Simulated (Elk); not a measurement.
## GdMg₃ (Fm-3m): Fourier components of the computed spin density

```
Gd Mg
1.0
     0.00000    3.65500    3.65500
     3.65500    0.00000    3.65500
     3.65500    3.65500    0.00000
Gd Mg
1 3
Direct
  0.00000 0.00000 0.00000
  0.50000 0.50000 0.50000
  0.25000 0.25000 0.25000
  0.75000 0.75000 0.75000
```

Geometry: a structure as deposited in COD; nothing is relaxed.

Functional, mesh and filling: LDA, 5×5×5 k mesh, Fermi–Dirac smearing of 0.03 eV. Elk is version 11.2.3 with local patches, all-electron APW+lo. Site moments are integrated in spheres about the atoms. Seed fields start moments on Gd1↑.

Site moments (μB): Gd1 6.99, Mg2 -0.01, Mg3 0.00, Mg4 0.00. Cell moment 7.14 μB.

F_M is the Fourier component of the spin density over the cell (no orbital part, no thermal factor), F_c that of the electron density; indices refer to the reciprocal vectors of the cell shown.

| h k l | equivalent reflections | sin θ/λ (1/Å) | size of F_M (μB/cell) | size of F_c (e/cell) |
| --- | --- | --- | --- | --- |
| 0 0 0 | 1 | 0.000 | 7.136 | 100.00 |
| 0 1 0 | 8 | 0.118 | 6.363 | 48.16 |
| 1 0 1 | 6 | 0.137 | 6.093 | 47.19 |
| -2 -1 -1 | 12 | 0.193 | 5.352 | ? |
| 1 0 2 | 24 | 0.227 | 4.887 | 42.45 |
| 0 -2 0 | 8 | 0.237 | 4.768 | 41.94 |
| 0 -2 -2 | 6 | 0.274 | 4.260 | 70.88 |
| 2 -1 0 | 24 | 0.298 | 3.950 | 38.59 |
| -2 -1 1 | 24 | 0.306 | 3.843 | 38.21 |
| 1 1 -2 | 24 | 0.335 | 3.477 | 64.74 |
| 3 0 0 | 8 | 0.355 | 3.228 | 35.87 |
| -3 -2 0 | 24 | 0.355 | 3.224 | 35.85 |
| 2 -2 0 | 12 | 0.387 | 2.870 | 59.85 |
| 1 -1 3 | 48 | 0.405 | 2.674 | 33.79 |
| -1 -1 -4 | 24 | 0.410 | ? | 33.58 |
| 0 -3 -3 | 6 | 0.410 | 2.606 | 33.56 |
| -1 -4 -3 | 24 | 0.433 | 2.386 | 55.84 |
| 0 -4 -1 | 24 | 0.449 | 2.234 | 32.16 |
| 2 4 4 | 24 | 0.454 | 2.182 | 31.97 |
| 0 0 -4 | 8 | 0.474 | 2.002 | 52.49 |
| 3 0 -2 | 24 | 0.488 | 1.881 | 30.79 |
| -1 3 3 | 24 | 0.488 | 1.878 | 30.79 |
| 2 -3 -1 | 24 | 0.493 | 1.839 | 30.64 |
| -2 -1 -5 | 48 | 0.512 | 1.690 | 49.61 |
| 3 5 1 | 48 | 0.525 | 1.589 | 29.63 |
| 0 -1 4 | 24 | 0.525 | 1.588 | 29.63 |
| -4 0 -4 | 6 | 0.547 | 1.431 | 47.10 |
| 5 3 5 | 24 | 0.560 | 1.348 | 28.60 |
| 1 -4 1 | 24 | 0.564 | 1.316 | 28.48 |
| 4 3 -1 | 24 | 0.564 | 1.317 | 28.48 |
| -2 3 3 | 24 | 0.580 | 1.216 | 44.91 |
| 6 3 3 | 12 | 0.580 | ? | 44.90 |
| -1 3 -3 | 48 | 0.592 | 1.148 | 27.68 |
| 0 0 -5 | 8 | 0.592 | 1.143 | 27.69 |
| -6 -4 -4 | 24 | 0.596 | 1.121 | 27.57 |
| -4 -6 -2 | 24 | 0.612 | 1.036 | 42.95 |

What belongs in the row "-1 -1 -4", column "size of F_M (μB/cell)"?

2.611.

Give the missing entry: row "6 3 3", column "size of F_M (μB/cell)".

1.219.

What belongs in the row "-2 -1 -1", column "size of F_c (e/cell)"?

79.23.

One atom carries nearly all of the moment. What form factor |F_M|/|F_M(000)| does (-2 -1 -1) give?

0.75 at sin θ/λ = 0.193 1/Å.

Elk makes no search for lower states. Without U a semilocal functional puts the f levels too near the Fermi level, which can change moments and the order of magnetic states; site and cell moments are spin moments. Spin–orbit coupling is left out although heavy atoms are present. With open f shells a run can end in a state that isn't the lowest. None of this fixes the real material's magnetic order: only patterns that fit the cell were computed, at zero temperature, with a functional that can overstate moments.

Run time: the Elk run behind this (4 atoms in its input) took 54 s on 2 threads of Arm Neoverse V1. Command: `OMP_NUM_THREADS=2 elk`. The host was shared with other jobs, which can slow a run.
